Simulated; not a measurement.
A plane-wave DFT run (scalar-relativistic PAW potentials unless the input names others): input and command.

```yaml
crystal:
  lattice:
    - [2.5129226041, 0.0, 0.0]
    - [0.0, 3.5538092279, 0.0]
    - [0.0, 0.0, 25.2823065103]
  atoms:
    - { symbol: C, position: [0.5, 0.0, 0.3362035025] }
    - { symbol: C, position: [0.0, 0.25, 0.3362035025] }
    - { symbol: C, position: [0.0, 0.5, 0.3859007602] }
    - { symbol: C, position: [0.5, 0.75, 0.3859007602] }
    - { symbol: C, position: [0.5, 0.0, 0.4355980179] }
    - { symbol: C, position: [0.0, 0.25, 0.4355980179] }
    - { symbol: C, position: [0.0, 0.5012213661, 0.4850750696] }
    - { symbol: C, position: [0.5, 0.7487786339, 0.4850750696] }
    - { symbol: C, position: [0.5, 0.0097937657, 0.5360759099] }
    - { symbol: C, position: [0.0, 0.2402062343, 0.5360759099] }
    - { symbol: C, position: [0.0, 0.5296167304, 0.5777788143] }
    - { symbol: C, position: [0.5, 0.7203832696, 0.5777788143] }
    - { symbol: O, position: [0.0, 0.5296167304, 0.6339445759], spin: 2.0 }
basis:
  ecutwfc: 420
kpoints:
  mp_grid: { grid: [11, 8, 1] }
hamiltonian:
  xcs: pbesol
scf:
  occupations: { method: gaussian, width: 0.05 }
  max_iter: 80
output:
  forces: true
  eigenvalues: true
magnetization:
  spin_polarized: true
relax:
  adjacent_minimum: "off"
  f_tol: 0.02
  max_steps: 25
  constraints:
    - { sites: [0, 1, 2, 3, 4, 5, 6, 7, 8, 9, 10, 11] }
    - { site: 12, fix: xy }
efield:
  axis: 3
  dipole_correction: true
  ramp_width: 0.04
```

```bash
dft run input.yaml --threads 2 --pin off --max-ram 5120MiB --backend cpu --events-out ev --progress --plain --runs-dir out
```

Will this input run?

The program refuses it, because of a misspelt key (the key hamiltonian.xc typed as xcs). With the key spelt rightly it is accepted.

Abridged log:
```
Error: YAML parse error: error: line 25 column 3: unknown field `xcs`, expected one of xc, dispersion, noncollinear_xc, pseudopotentials, hubbard, deformation_potential_offset, integrals
  --> <input>:25:3
   |
23 |   mp_grid: { grid: [11, 8, 1] }
24 | hamiltonian:
25 |   xcs: pbesol
   |   ^ unknown field `xcs`, expected one of xc, dispersion, noncollinear_xc, pseudopotentials, hubbard, deformation_potential_offset, integrals
26 | scf:
27 |   occupations: { method: gaussian, width: 0.05 }
   |
```